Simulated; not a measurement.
**Compressing FeS: a fit and a missing row**

FeS, P6_3/mmc, a = 3.330 Å, c = 5.090 Å. The program: PBE, PAW, 420 eV, Γ-centred 15×15×8 mesh on 4 atoms, Gaussian smearing 0.10 eV; no spin polarisation. Shape and atoms are relaxed at each volume; pressure is positive in compression.

```
V (Å³/atom) P (GPa)
     10.756        ?
     11.122    20.79
     11.489    12.63
     11.856     5.78
     12.222     0.02
     12.589    -4.83
     12.956    -8.89
     13.445   -13.32
```

Q: Take V0 = 12.222 Å³/atom, count pressures from its P0 = 0.02 GPa, fit the third-order Birch–Murnaghan form to the other rows, and predict the missing pressure.

A: With the Eulerian strain f = ½[(V0/V)^(2/3) − 1] and y = (P − P0)/[3f(1 + 2f)^(5/2)], the form is the line y = B0 + 1.5 B0 (B0′ − 4) f. Rows (f, y): 0.03245, 182.3; 0.02105, 180.1; 0.01024, 178.2; -0.00977, 173.8; -0.01907, 171.6; -0.03080, 169.2. Means f = 0.0006833, y = 175.87; Σ(Δf)² = 0.003006, ΣΔfΔy = 0.6287; the slope is their ratio. y = 175.7 + 209.1 f GPa, so B0 = 175.7 GPa and B0′ = 4 + 2 × (209.1)/(3 × 175.7) = 4.79. At V = 10.756, f = 0.04446, y = 185.00 and P = 30.55 GPa. The run gave 30.50 GPa, so the fit is 0.05 GPa too high, a small miss on the scale of the series.

Spin polarisation was left out, and a magnetic state may lie lower.

Cost: 8 runs of about 3.3 core-minutes in all, on Arm Neoverse V2 (shared hosts).